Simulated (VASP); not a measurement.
# Be8H15O16 (a cell with a defect) in VASP: notebook

Runs on Be8H15O16 (a cell with a defect). Level: PBEsol. Tasks: single point.

Everything below comes from runs of VASP 6.6.1. Logs are shortened: lines on timing, memory, paths and dates and some standing lists are left out, and cuts for length are marked.

### Step 1. Starting point

The cell holds a defect, 39 atoms: a = 6.483 Å, b = 6.483 Å, c = 7.028 Å, α = 90.00°, β = 90.00°, γ = 88.16°.

### Step 2. Single point, PBEsol

Input file INCAR:

```
PREC     = Accurate       # precision mode
ENCUT    = 520            # plane-wave cutoff, eV
EDIFF    = 1E-6           # SCF threshold, eV
ISMEAR   = -1             # smearing method
SIGMA    = 0.05           # smearing width, eV
LREAL    = Auto         
LASPH    = T              # aspherical terms in the spheres
NELM     = 80             # most SCF steps
ALGO     = Fast           # electronic algorithm
ISIF     = 2              # what is computed and relaxed
LWAVE    = F              # write WAVECAR
LCHARG   = F              # write CHGCAR
GGA      = PS             # functional
NELECT   = 128.0        
NBANDS   = 88             # bands
```

Input file KPOINTS:

```
Automatic mesh
0
Gamma
  2 2 2
```

Input file POSCAR:

```
Be8H15O16
1.0
   -4.5098960000     -4.6574550000      0.0000000000
    4.5098960000     -4.6574550000      0.0000000000
    0.0000000000      0.0000000000      7.0281110000
Be H O
8 15 16
Direct
    0.8915234635      0.9134751892      0.9127488169
    0.8153885211      0.3452668154      0.3502505865
    0.1415685397      0.6064794822      0.1194631104
    0.1370302425      0.1470304731      0.6128246978
    0.4520456928      0.3804475895      0.8686402363
    0.2796018689      0.8809461128      0.3915845951
    0.6008089057      0.0730140298      0.1408771148
    0.6400585838      0.6814786077      0.6180465846
    0.8481525494      0.5563054647      0.9299227061
    0.9159631340      0.6251360285      0.4521556361
    0.9584972411      0.2014066120      0.0818996740
    0.3659121723      0.5411712026      0.4915972443
    0.7068990950      0.3585540334      0.6771947683
   -0.0397223811      0.8732033272      0.2430382787
    0.2377320377      0.2326321419      0.3696014477
    0.1465304158      0.4608613893      0.8123804533
    0.3500601472      0.0560844103      0.9256541338
    0.4746708079      0.7029465819      0.1025453354
    0.7890782725      0.0443382608      0.5640776021
    0.1743782206      0.8411119989      0.7425466103
    0.4885989773      0.4075771533      0.2547910811
    0.6685572602      0.8179842093      0.2829494298
    0.5911311117      0.9880360514      0.7575862134
    0.7953278032      0.5824847576      0.4033089403
    0.9789922127      0.6304919369      0.9352584215
    0.8613538346      0.1841098360      0.5460499984
    0.3694959261      0.5780816673      0.0596888695
    0.6326227064      0.4955685482      0.7663367867
    0.1024234891      0.7925502681      0.2824941154
    0.0948638126      0.3527411562      0.1923418682
    0.2593416606      0.3234229609      0.7361722090
    0.2916535902      0.1281464938      0.4576051801
    0.4726100730      0.1322696306      0.9379191649
    0.3738612062      0.6891012916      0.5340126244
    0.8341039661      0.0533764282      0.0890281898
    0.1178772489      0.9777640401      0.7794270751
    0.5764890335      0.3010503094      0.3201286946
    0.5431443780      0.8695155404      0.2325233623
    0.7140397592      0.9002968259      0.7125812327
```

Potentials or basis: VASP PAW PBE potentials, release 64 (Be, H, O).

Run with:

```
$ cat potpaw_PBE.64/Be/POTCAR potpaw_PBE.64/H/POTCAR potpaw_PBE.64/O/POTCAR > POTCAR
$ mpirun -np 1 vasp_std > vasp.out
```

OUTCAR:

```text
PREC = Accurate
   ENCUT = 520
   EDIFF = 1E-6
   ISMEAR = -1
   LREAL = Auto
   LASPH = T
   NELM = 80
   ISIF = 2
   GGA = PS
   NELECT = 128.0

 ion  position               nearest neighbor table
   1  0.892  0.913  0.913-  35 1.57  36 1.80  39 1.82  25 1.91
   2  0.815  0.345  0.350-  24 1.58  37 1.60  26 1.75  30 2.13
   3  0.142  0.606  0.119-  27 1.54  25 1.67  29 1.68  30 1.76
   4  0.137  0.147  0.613-  32 1.48  36 1.61  31 1.66  26 1.86
   5  0.452  0.380  0.869-  28 1.58  31 1.61  33 1.68  27 1.92
   6  0.280  0.881  0.392-  29 1.51  32 1.67  34 1.70  38 2.04
   7  0.601  0.073  0.141-  38 1.53  35 1.56  33 1.69  37 1.94
   8  0.640  0.681  0.618-  28 1.60  39 1.65  34 1.82  24 1.91
   9  0.848  0.556  0.930-  25 0.99
  10  0.916  0.625  0.452-  24 0.91
  11  0.958  0.201  0.082-  35 1.27
  12  0.366  0.541  0.492-  34 1.01
  13  0.707  0.359  0.677-  28 1.18
  14  0.960  0.873  0.243-  29 1.08
  15  0.238  0.233  0.370-  32 0.97
  16  0.147  0.461  0.812-  31 1.25
  17  0.350  0.056  0.926-  33 0.95
  18  0.475  0.703  0.103-  27 1.12
  19  0.789  0.044  0.564-  26 1.04
  20  0.174  0.841  0.743-  36 0.98
  21  0.489  0.408  0.255-  37 0.99
  22  0.669  0.818  0.283-  38 0.94
  23  0.591  0.988  0.758-  39 1.01
  24  0.795  0.582  0.403-  10 0.91   2 1.58   8 1.91
  25  0.979  0.630  0.935-   9 0.99   3 1.67   1 1.91
  26  0.861  0.184  0.546-  19 1.04   2 1.75   4 1.86
  27  0.369  0.578  0.060-  18 1.12   3 1.54   5 1.92
  28  0.633  0.496  0.766-  13 1.18   5 1.58   8 1.60
  29  0.102  0.793  0.282-  14 1.08   6 1.51   3 1.68
  30  0.095  0.353  0.192-   3 1.76   2 2.13
  31  0.259  0.323  0.736-  16 1.25   5 1.61   4 1.66
  32  0.292  0.128  0.458-  15 0.97   4 1.48   6 1.67
  33  0.473  0.132  0.938-  17 0.95   5 1.68   7 1.69
  34  0.374  0.689  0.534-  12 1.01   6 1.70   8 1.82
  35  0.834  0.053  0.089-  11 1.27   7 1.56   1 1.57
  36  0.118  0.978  0.779-  20 0.98   4 1.61   1 1.80
  37  0.576  0.301  0.320-  21 0.99   2 1.60   7 1.94
  38  0.543  0.870  0.233-  22 0.94   7 1.53   6 2.04
  39  0.714  0.900  0.713-  23 1.01   8 1.65   1 1.82

  LATTYP: Found a base centered orthorhombic cell.
 ALAT       =     9.0197920000
 B/A-ratio  =     1.0327189363
 C/A-ratio  =     0.7791877019

  Lattice vectors:

 A1 = (  -4.5098960000,   4.6574550000,   0.0000000000)
 A2 = (  -4.5098960000,  -4.6574550000,   0.0000000000)
 A3 = (   0.0000000000,   0.0000000000,   7.0281110000)

Analysis of symmetry for initial positions (statically):
=====================================================================
 Subroutine PRICEL returns:
 Original cell was already a primitive cell.

 Routine SETGRP: Setting up the symmetry group for a
 base centered orthorhombic supercell.

 Subroutine GETGRP returns: Found  1 space group operations
 (whereof  1 operations were pure point group operations)
 out of a pool of  8 trial point group operations.

The static configuration has the point symmetry C_1 .

Analysis of symmetry for dynamics (positions and initial velocities):
=====================================================================
 Subroutine PRICEL returns:
 Original cell was already a primitive cell.

 Routine SETGRP: Setting up the symmetry group for a
 base centered orthorhombic supercell.

 Subroutine GETGRP returns: Found  1 space group operations
 (whereof  1 operations were pure point group operations)
 out of a pool of  8 trial point group operations.

The dynamic configuration has the point symmetry C_1 .

 Subroutine INISYM returns: Found  1 space group operations
 (whereof  1 operations are pure point group operations),
 and found     1 'primitive' translations

----------------------------------------------------------------------------------------

                                     Primitive cell

  volume of cell :     295.2459

  direct lattice vectors                    reciprocal lattice vectors
    -4.509896000 -4.657455000  0.000000000    -0.110867302 -0.107354768  0.000000000
     4.509896000 -4.657455000  0.000000000     0.110867302 -0.107354768  0.000000000
     0.000000000  0.000000000  7.028111000     0.000000000  0.000000000  0.142285744

  length of vectors
     6.483135739  6.483135739  7.028111000     0.154326293  0.154326293  0.142285744

  position of ions in fractional coordinates (direct lattice)
     0.891523464  0.913475189  0.912748817
     0.815388521  0.345266815  0.350250587
     0.141568540  0.606479482  0.119463110
     0.137030243  0.147030473  0.612824698
     0.452045693  0.380447590  0.868640236
     0.279601869  0.880946113  0.391584595
[... 31 lines left out ...]
     0.543144378  0.869515540  0.232523362
     0.714039759  0.900296826  0.712581233

  ion indices of the primitive-cell ions
   primitive index   ion index
                 1           1
                 2           2
                 3           3
                 4           4
                 5           5
                 6           6
[... 31 lines left out ...]
                38          38
                39          39

----------------------------------------------------------------------------------------

 KPOINTS: Automatic mesh

Automatic generation of k-mesh.
 Grid dimensions read from file:
 generate k-points for:    2    2    2

 Generating k-lattice:

  Cartesian coordinates                     Fractional coordinates (reciprocal lattice)
    -0.055433651 -0.053677384  0.000000000     0.500000000  0.000000000  0.000000000
     0.055433651 -0.053677384  0.000000000     0.000000000  0.500000000  0.000000000
     0.000000000  0.000000000  0.071142872     0.000000000  0.000000000  0.500000000

  Length of vectors
     0.077163147  0.077163147  0.071142872

  Shift w.r.t. Gamma in fractional coordinates (k-lattice)
     0.000000000  0.000000000  0.000000000

 Subroutine IBZKPT returns following result:
 ===========================================

 Found      8 irreducible k-points:

 Following reciprocal coordinates:
            Coordinates               Weight
  0.000000  0.000000  0.000000      1.000000
  0.500000 -0.000000  0.000000      1.000000
 -0.000000  0.500000  0.000000      1.000000
  0.500000  0.500000  0.000000      1.000000
  0.000000  0.000000  0.500000      1.000000
  0.500000 -0.000000  0.500000      1.000000
 -0.000000  0.500000  0.500000      1.000000
  0.500000  0.500000  0.500000      1.000000
   k-points           NKPTS =      8   k-points in BZ     NKDIM =      8   number of bands    NBANDS=     88
   number of dos      NEDOS =    301   number of ions     NIONS =     39
   total plane-waves  NPLWV = 124416
   dimension x,y,z NGX =    48 NGY =   48 NGZ =   54
   dimension x,y,z NGXF=    96 NGYF=   96 NGZF=  108
   ions per type =               8  15  16
   NGX,Y,Z   is equivalent  to a cutoff of  12.31, 12.31, 12.77 a.u.
   NGXF,Y,Z  is equivalent  to a cutoff of  24.62, 24.62, 25.55 a.u.
 SYSTEM =  unknown system
   PREC   = accura    normal or accurate (medium, high low for compatibility)
   ISTART =      0    job   : 0-new  1-cont  2-samecut
   ICHARG =      2    charge: 1-file 2-atom 10-const
   ISPIN  =      1    spin polarized calculation?
   LNONCOLLINEAR =      F non collinear calculations
   LSORBIT =      F    spin-orbit coupling
   LASPH  =      T    aspherical Exc in radial PAW
   ENCUT  =  520.0 eV  38.22 Ry    6.18 a.u.  12.05 12.05 13.07*2*pi/ulx,y,z
   NELM   =     80;   NELMIN=  2; NELMDL= -5     # of ELM steps
   EDIFF  = 0.1E-05   stopping-criterion for ELM
   LREAL  =      T    real-space projection
   EDIFFG = 0.1E-04   stopping-criterion for IOM
   NSW    =      0    number of steps for IOM
   IBRION =     -1    ionic relax: 0-MD 1-quasi-New 2-CG
   NFREE  =      0    steps in history (QN), initial steepest desc. (CG)
   ISIF   =      2    stress and relaxation
   ISYM   =      2    0-nonsym 1-usesym 2-fastsym
   POTIM  = 0.5000    time-step for ionic-motion
   TEBEG  =    0.0;   TEEND  =   0.0 temperature during run
   PSTRESS=    0.0 pullay stress
   NELECT =     128.0000    total number of electrons
   NUPDOWN=      -1.0000    fix difference up-down
   EMIN   =  10.00;   EMAX   =-10.00  energy-range for DOS
   EFERMI =   0.00;   METHOD = LEGACY
   ISMEAR =    -1;   SIGMA  =   0.05  broadening in eV -4-tet -1-fermi 0-gaus
   EFERMI_NEDOS =   21; number of points for ismear=-14 and -15
   IALGO  =     68    algorithm
   IMIX   =      4    mixing-type and parameters
     AMIX     =   0.40;   BMIX     =  1.00
     AMIX_MAG =   1.60;   BMIX_MAG =  1.00
  volume/ion in A,a.u.               =       7.57        51.09
  Fermi-wavevector in a.u.,A,eV,Ry     =   1.239035  2.341437 20.887767  1.535208
  Thomas-Fermi vector in A             =   2.373535
   LORBIT       =      0    0 simple, 1 ext, 2 COOP (PROOUT), +10 PAW based schemes
   GGA     = PS    functional components
   LHFCALC =     F    Hartree Fock is set to
   AEXX    =    0.0000 exact exchange contribution
   IVDW    =     0    specifies the selected vdW correction
   LEPSILON=     F    determine dielectric tensor
   LRPA    =     F    only Hartree local field effects (RPA)
 non-spin polarized calculation
 RMM-DIIS sequential band-by-band and
  energy-cutoff  :      520.00
  volume of cell :      295.25
 maximum number of plane-waves:      7956
   NGX = 25   NGY = 25   NGZ = 27

 number of electron     127.9999982 magnetization

 Free energy of the ion-electron system (eV)
  ---------------------------------------------------
  ext. energy  EPLUGINS =         0.00000000
  ---------------------------------------------------
  free energy    TOTEN  =      -222.14179278 eV

  energy without entropy =     -222.14179278  energy(sigma->0) =     -222.14179278

 E-fermi :   2.2511     XC(G=0):  -9.6403

 val. band max:        1.0903113810   @ k =  -0.0000   0.5000   0.5000
 cond. band min:       4.4195348194   @ k =   0.0000   0.0000   0.0000
 fundamental gap:      3.3292234384
 Fermi energy:         2.2511042273

 k-point     1 :       0.0000    0.0000    0.0000
  band No.  band energies     occupation
      1     -19.1974      2.00000
      2     -18.8276      2.00000
      3     -18.5952      2.00000
      4     -18.2473      2.00000
      5     -18.0886      2.00000
      6     -17.9210      2.00000
[... 68 lines left out ...]
     75       8.8765      0.00000
     76       9.0394      0.00000
[... 551 lines left out ...]
     75       9.1090      0.00000
     76       9.3077      0.00000
 [bands above 76 left out]

------------------------ aborting loop because EDIFF is reached ----------------------------------------

  FORCE on cell =-STRESS in cart. coord.  units (eV):
  Direction    XX          YY          ZZ          XY          YZ          ZX
  --------------------------------------------------------------------------------------
  -------------------------------------------------------------------------------------
  Total      -10.4960900      1.2970732     -1.5526250      5.8715552      6.9194408    -10.7610227
  in kB      -56.9579471      7.0386809     -8.4254548     31.8625058     37.5489483    -58.3956275
  external PRESSURE =     -19.4482404 kB  Pullay stress =       0.0000000 kB

 VOLUME and BASIS-vectors are now :
 -----------------------------------------------------------------------------
  energy-cutoff  :      520.00
  volume of cell :      295.25
      direct lattice vectors                 reciprocal lattice vectors
    -4.509896000 -4.657455000  0.000000000    -0.110867302 -0.107354768  0.000000000
     4.509896000 -4.657455000  0.000000000     0.110867302 -0.107354768  0.000000000
     0.000000000  0.000000000  7.028111000     0.000000000  0.000000000  0.142285744

 POSITION                                       TOTAL-FORCE (eV/Angst)
 -----------------------------------------------------------------------------------
      0.09900     -8.40670      6.41490        -1.476443     -0.277772     -2.025618
     -2.12020     -5.40570      2.46160        -0.592644      0.042021      0.620771
      2.09670     -3.48400      0.83960        -0.988346      2.378416      0.605726
      0.04510     -1.32300      4.30700         1.983519      0.019548      2.493383
     -0.32290     -3.87730      6.10490         1.264444      1.255423      0.479223
      2.71200     -5.40520      2.75210        -1.252408     -1.651301      0.333553
[... 31 lines left out ...]
      1.47190     -6.57940      1.63420         2.483767      1.357503     -0.857850
      0.84000     -7.51870      5.00810        -0.553129      1.482589      0.704822
 -----------------------------------------------------------------------------------
    total drift:                               -0.003903      0.011226     -0.000984

  FREE ENERGIE OF THE ION-ELECTRON SYSTEM (eV)
  ---------------------------------------------------
  free  energy   TOTEN  =      -222.1417927807 eV

  energy  without entropy=     -222.1417927806  energy(sigma->0) =     -222.14179278
```

Run time: 9.2 min. Hardware: 1 thread of AMD EPYC 7R43 (Zen 3), shared host; peak memory 0.38 GiB.

What came out:

```yaml
Free_energy: -222.1418 eV
Largest_force: 6.689 eV/Å
Band_gap_on_the_k_mesh: 3.33 eV, indirect (least direct gap 3.37 eV)
```

Forces on the atoms (eV/Å):
```
Be  -1.476 -0.278 -2.026
Be  -0.593  0.042  0.621
Be  -0.988  2.378  0.606
Be   1.984  0.020  2.493
Be   1.264  1.255  0.479
Be  -1.252 -1.651  0.334
Be   2.084 -1.007 -0.267
Be   0.617  1.326 -0.575
H   -0.226 -0.006 -0.151
H   -2.040 -4.200  0.989
H   -0.145 -0.141  1.852
H    0.998 -0.522  0.558
H    1.745 -0.971  1.320
H   -2.247 -1.619  0.399
H    1.070 -0.158 -2.132
H   -3.293  0.708 -1.765
H    1.206  1.439 -0.431
H    0.059  2.446 -0.402
H    0.530 -1.447  0.303
H   -0.153  0.108  0.006
H   -0.253 -0.034 -0.380
H   -2.255  0.058  1.285
H   -0.313 -0.219  0.226
O    3.055  2.914  0.892
O    1.538 -1.267  0.057
O   -0.018 -1.601 -0.786
O   -1.295 -2.590 -0.782
O   -3.687  0.772 -1.630
O    2.304  1.322 -1.616
O    1.710  2.299  0.166
O    6.373 -1.070  1.723
O   -3.082  3.133 -0.155
O   -1.787 -2.573  1.774
O   -0.418 -1.282 -0.063
O   -1.232 -1.891 -1.178
O   -0.360  1.517  0.818
O   -1.356 -0.054 -2.409
O    2.484  1.358 -0.858
O   -0.553  1.483  0.705
```

Levels at points of the mesh, in eV from the valence-band top:
| k point | band 61 | band 62 | band 63 | band 64 | band 65 | band 66 | band 67 | band 68 |
| --- | --- | --- | --- | --- | --- | --- | --- | --- |
| (0.00, 0.00, 0.00) | -0.58 | -0.47 | -0.05 | -0.04 | 3.33 | 6.00 | 6.13 | 6.40 |
| (0.50, 0.00, 0.00) | -0.63 | -0.51 | -0.12 | -0.05 | 4.42 | 4.94 | 6.11 | 6.51 |
| (0.00, 0.50, 0.00) | -0.67 | -0.45 | -0.12 | -0.04 | 4.61 | 4.81 | 5.95 | 6.45 |
| (0.50, 0.50, 0.00) | -0.65 | -0.45 | -0.14 | -0.10 | 4.97 | 5.26 | 5.45 | 6.03 |
| (0.00, 0.00, 0.50) | -0.63 | -0.47 | -0.22 | -0.05 | 4.52 | 4.64 | 6.12 | 6.50 |
| (0.50, 0.00, 0.50) | -0.62 | -0.47 | -0.19 | -0.04 | 5.06 | 5.17 | 5.50 | 5.93 |
| (0.00, 0.50, 0.50) | -0.64 | -0.39 | -0.17 | 0.00 | 5.18 | 5.24 | 5.44 | 5.85 |
| (0.50, 0.50, 0.50) | -0.65 | -0.46 | -0.18 | -0.04 | 5.45 | 5.59 | 5.75 | 5.99 |

Caveat: the k mesh is coarse (spacing up to 0.48 Å⁻¹), so the values aren't converged; the cell carries a net charge on a neutralising background, which shifts energy and pressure; the cell is charged against a uniform background, so pressure and absolute levels hang on convention; the PAW data sets were made with another functional, which shifts forces and pressure a little.

(Part 1 of 2 ends here.)
